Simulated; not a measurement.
# How much do the gradients of Ba2SrP2O8 depend on the method?

Cell: a computed structure from the Materials Project (it need not be an observed phase).

Space group R-3m:H (No. 166); a = 5.6131, c = 21.0824 Å, γ = 120.00°.

```
site  Wyckoff  site symmetry       x       y       z
  Ba       6c             3m  0.0000  0.0000  0.2086
  Sr       3a            -3m  0.0000  0.0000  0.0000
   P       6c             3m  0.0000  0.0000  0.4039
  O6      18h             .m  0.3037  0.1518  0.4288
 O12       6c             3m  0.0000  0.0000  0.3307
```

One atom of each set is listed; the run and its k-mesh use a cell of 13 atoms with edges of 7.74, 7.74, 7.74 Å.

First run. Computed with an electronic-structure code: DFT, PBE, plane waves and PAW, scalar-relativistic, 420 eV cutoff, Γ-centred 5×5×5 k-points, Fermi–Dirac smearing 0.02 eV.

```json
{"site": "Ba", "V_zz (10²¹ V/m²)": "-4.07", "η": "0.00"}
{"site": "Sr", "V_zz (10²¹ V/m²)": "-7.38", "η": "0.00"}
{"site": "P", "V_zz (10²¹ V/m²)": "-0.93", "η": "0.00"}
{"site": "O6", "V_zz (10²¹ V/m²)": "8.01", "η": "0.20"}
{"site": "O12", "V_zz (10²¹ V/m²)": "8.19", "η": "0.00"}
```

Second run. The same atoms and settings, except that the functional is LDA.

Problem. What does the second run give?

Solution. 

```csv
site,V_zz,η,change of V_zz
Ba,-4.16,0.00,-0.09
Sr,-7.39,0.00,-0.01
P,-0.92,0.00,+0.01
O6,7.73,0.20,-0.28
O12,7.82,0.00,-0.37
```

The largest change of V_zz is on O12, from 8.19 to 7.82. In per cent, |V_zz| changes by +2 on Ba, 0 on Sr, 0 on P, -5 to -3 on O (all sites that start above 0.5).

Without spin–orbit coupling (the program notes it for Ba and Sr) the gradients can shift by some per cent, and by up to a factor of two, as the program warns.
For the second run: At this cell the LDA pressure is -8 GPa, so with LDA the cell would shrink if it were relaxed. The largest force is 0.3 eV/Å, so the atoms aren't at the calculated equilibrium and relaxing them would move these values.

Run times: two timed runs behind this (inputs of 13 atoms) needed 12 s of wall time each, on one thread of Intel Xeon 6975P-C (Granite Rapids). Launch command: `dft run input.yaml --threads 1 --pin off --max-ram 2560MiB --backend cpu --events-out ev --progress --plain --runs-dir out`. The hosts were shared, and the program was a development build.
